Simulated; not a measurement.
Sensitivity of the gradients in RbMnO₄ to the input

Cell: a structure deposited in the COD, taken as it stands.

Space group Pnma (No. 62); a = 9.5411, b = 5.7392, c = 7.6363 Å.

```csv
site,Wyckoff,site symmetry,x,y,z
Rb,4c,.m.,0.3158,0.2500,0.6570
Mn,4c,.m.,0.4410,0.2500,0.1973
O9,4c,.m.,0.5972,0.2500,0.1196
O13,4c,.m.,0.3264,0.2500,0.0447
O17,8d,1,0.4193,0.0232,0.3173
```

One atom of each set is listed.

Reference run. The numbers come from a DFT calculation (PBE, plane waves and PAW, scalar-relativistic, 420 eV cutoff, Γ-centred 3×4×3 k-points, Fermi–Dirac smearing 0.02 eV).

**Question.** The input is changed as follows: `hamiltonian.hubbard`: not typed → {sites: [{species: Mn, l: d, u_eff: 5.0}], double_counting: fll}; `total_charge`: not typed → 1. What happens to V_zz (10²¹ V/m²) and η?

**Answer.** 

```
site  V_zz reference  η reference  V_zz changed  η changed
  Rb            2.30         0.82          2.21       0.79
  Mn           -0.86         0.50         -0.89       0.75
  O9            4.30         0.13          3.42       0.64
 O13            4.25         0.14          3.24       0.80
 O17            4.73         0.16          3.61       0.20
```

The largest change of V_zz is on O17, from 4.73 to 3.61. In per cent, |V_zz| changes by -4 on Rb, -24 to -20 on O (all sites that start above 2). Where |V_zz| stays above 0.1, η moves most on O13, from 0.14 to 0.80. The changed cell holds a charge of +1 on a uniform background, so it isn't the neutral crystal. It has an odd number of electrons and no spin polarisation, so the extra carrier is shared by both spins and spread out, where a real one carries spin and can localise. The gap no longer holds the Fermi energy in the changed run, so its gradients also hang on the k-mesh and the smearing. SCF iterations: 12 and 20. New warnings: filled band counts differ across k points.

On the reference run: The largest force is 0.5 eV/Å, so the atoms aren't at the calculated equilibrium and relaxing them would move these values. Without spin–orbit coupling (the program notes it for Rb) the gradients can shift by some per cent, and by up to a factor of two, as the program warns.

Run times: of two timed runs behind this (inputs of 24 atoms), the shorter took 81 s of wall time and the longer 2.1 min, on one thread of Arm Neoverse V2. Launch command: `dft run input.yaml --threads 1 --pin off --max-ram 3072MiB --backend cpu --events-out ev --progress --plain --runs-dir out`. The hosts were shared, so the times are rough. The program was a development build.
